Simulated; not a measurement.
**CaNi2: the effect of target pressure**

The system is CaNi2.

```
CELL_PARAMETERS angstrom
0.00000 3.56266 3.56266
3.56266 0.00000 3.56266
3.56266 3.56266 0.00000
ATOMIC_POSITIONS crystal
Ni 0.12500 0.12500 0.62500
Ni 0.12500 0.62500 0.12500
Ni 0.62500 0.12500 0.12500
Ni 0.12500 0.12500 0.12500
Ca 0.75000 0.75000 0.75000
Ca 0.50000 0.50000 0.50000
```

The cell is a database's computed one.

Alike in all runs:

```yaml
Program: an electronic-structure code
Task: relaxation of cell and atoms
Functional: PBEsol
Potentials_or_basis: built-in PAW
Cutoff: "420 eV (not typed: the program's choice for these potentials)"
k_mesh: 7 × 7 × 7
Occupations: fermi-dirac, width 0.05 eV
Spin: collinear spin, ferromagnetic start
Starting_moments: "[1.0, 1.0, 1.0, 1.0, 0.0, 0.0] μB"
```

Each run relaxes the cell or the atoms first.

```tsv
target pressure	relaxed volume (Å³/atom)
0 GPa	14.70
2 GPa	?
5 GPa	14.08
10 GPa	13.57
20 GPa	12.78
30 GPa	12.17
```

Problem. What does the run with target pressure 2 GPa give?

Solution. Relaxed volume 14.43 Å³/atom.

Worked out: In Murnaghan's law V^(-B') rises as a straight line in P. The other rows fit best with B' = 4.0, V0 = 14.70 Å³/atom and B0 = 106 GPa, which gives 14.44 Å³/atom at 2 GPa, against the run's 14.43.

Caveats: the plane-wave basis is chosen anew once the cell has moved, so the energies of steps on either side of that aren't comparable; the PAW data sets come from PBE, with cores solved anew for the run's functional, which leaves a small shift of forces and pressure; the starting moments weren't kept; the volume moved by over 15 % (some runs).

Runs at the PBE level aren't shown here.

Time and hardware: 6 timed runs behind this (PBEsol cell relaxation; inputs of 6 atoms) took 77 s to 1.8 min of wall time each (median 94 s), on 2 threads of Arm Neoverse N1. Launch command: `dft run input.yaml --threads 2 --pin off --max-ram 5632MiB --backend cpu --events-out ev --progress --plain --runs-dir out`. The hosts were shared, and the program was a development build.
